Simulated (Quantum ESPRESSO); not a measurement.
Sr3SnO:

```xyz
5
Lattice="5.1200 0.0000 0.0000 0.0000 5.1200 0.0000 0.0000 0.0000 5.1200" Properties=species:S:1:pos:R:3 pbc="T T T"
Sn    0.0000    0.0000    0.0000
Sr    2.5600    2.5600    0.0000
Sr    2.5600    0.0000    2.5600
Sr    0.0000    2.5600    2.5600
O     2.5600    2.5600    2.5600
```

```yaml
Program: Quantum ESPRESSO 7.5
Task: single point
Functional: PBE
Potentials_or_basis: SSSP 1.3 efficiency PBE
Cutoff: 816 eV
Density_cutoff: 6531 eV
k_mesh: 5 × 5 × 5
Occupations: fermi-dirac, width 0.05 eV
Spin: no spin polarisation
```

On this cell: pressure 1.4 GPa; largest force zero by symmetry; band gap on the k mesh none (metal or under the smearing width).

The same run follows on a disturbed copy (atoms moved at random, drawn with an rms of 0.05 Å):

```
CELL_PARAMETERS angstrom
5.12000 0.00000 0.00000
0.00000 5.12000 0.00000
0.00000 0.00000 5.12000
ATOMIC_POSITIONS crystal
Sn 0.99944 0.00305 0.98282
Sr 0.50811 0.50571 0.99869
Sr 0.50033 0.99340 0.49873
Sr 0.00070 0.49662 0.50116
O 0.50395 0.50522 0.50031
```

What does the disturbed cell give?

The energy (extrapolated to zero smearing) moves by +3.8 meV/atom; pressure 1.5 GPa; largest force 0.275 eV/Å; band gap on the k mesh none (metal or under the smearing width).

Forces in eV/Å, atoms in the order of the input:
```
Sn   0.045 -0.028  0.202
Sr  -0.102 -0.122 -0.002
Sr  -0.009  0.271 -0.049
Sr   0.096 -0.011 -0.078
O   -0.030 -0.109 -0.073
```

Stress tensor (GPa, compression positive):
```
 1.45 -0.01  0.00
-0.01  1.56 -0.04
 0.00 -0.04  1.45
```

Timing: of two timed runs behind this (PBE single point; inputs of 5 atoms), the shorter took 89 s of wall time and the longer 5.1 min, on one thread of Arm Neoverse V1. Launch command: `OMP_NUM_THREADS=1 pw.x -in pw.in > pw.out`. The hosts were shared with other jobs.
